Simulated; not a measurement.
(100) slab cut from the bulk of B2W, 15 Å of vacuum:

```
CELL_PARAMETERS angstrom
3.01981 0.00000 0.00000
0.00000 3.36596 0.00000
0.00000 0.00000 24.58919
ATOMIC_POSITIONS crystal
W 0.50000 0.00000 0.30501
B 0.00000 0.50000 0.34046
B 0.50000 0.50000 0.37592
W 0.00000 0.00000 0.41137
B 0.50000 0.50000 0.44682
B 0.00000 0.50000 0.48227
W 0.50000 0.00000 0.51773
B 0.00000 0.50000 0.55318
B 0.50000 0.50000 0.58863
W 0.00000 0.00000 0.62408
B 0.50000 0.50000 0.65954
B 0.00000 0.50000 0.69499
```

The calculation used DFT PBE, scalar-relativistic, plane waves, PAW. Cutoff 420 eV; k points 11×10×1 on the computed 12-atom cell (Γ-centred); Gaussian smearing, width 0.10 eV; no spin polarisation. A dipole correction removes the field between periodic images along c.

This base run converges in 9 iterations with a largest force of 3.295 eV/Å and a work function of 5.15 eV on the top face.

Settings are then changed, some of them on purpose to poor values; changes count from the base run, and γ keeps the base's bulk energy.

(1) What happens with no dipole correction, vacuum of 8 Å?

(2) What happens with cutoff 700 eV?

(3) What happens with occupations gaussian 0.5 eV?

(4) What happens with functional r2SCAN (500 eV)?

(5) What happens with occupations gaussian 0.01 eV?

Settings at which electrons spill into the vacuum are left out.

Spin-orbit coupling is left out, which matters for the bands of heavy elements.

Answers

(1) It converges in 8 iterations; ΔE at zero smearing (meV/atom) 0.0, Δγ (J/m²) 0.000, largest force (eV/Å) 3.303.

(2) It converges in 9 iterations; ΔE at zero smearing (meV/atom) -1.5, Δφ top (eV) 0.00, largest force (eV/Å) 3.295.

(3) It converges in 9 iterations; ΔE at zero smearing (meV/atom) -0.7, Δγ (J/m²) -0.007, Δφ top (eV) +0.02, largest force (eV/Å) 3.201.

(4) It converges in 9 iterations; Δφ top (eV) +0.05, largest force (eV/Å) 3.778.

(5) It converges in 14 iterations; ΔE at zero smearing (meV/atom) 0.0, Δγ (J/m²) 0.000, Δφ top (eV) -0.01, largest force (eV/Å) 3.302.

Wall time of the runs: PBE cell relaxation (3 atoms), 13 s; PBE single point (7 runs, 12 atoms), 2.4 to 56 s each; r2SCAN single point (12 atoms), 77 s. They ran on 2 threads of Arm Neoverse V1. Launch command: `dft run input.yaml --threads 2 --pin off --max-ram 5632MiB --backend cpu --events-out ev --progress --plain --runs-dir out`. The times give a sense of scale, and aren't a controlled comparison. The hosts were shared with other jobs. The program was a development build.
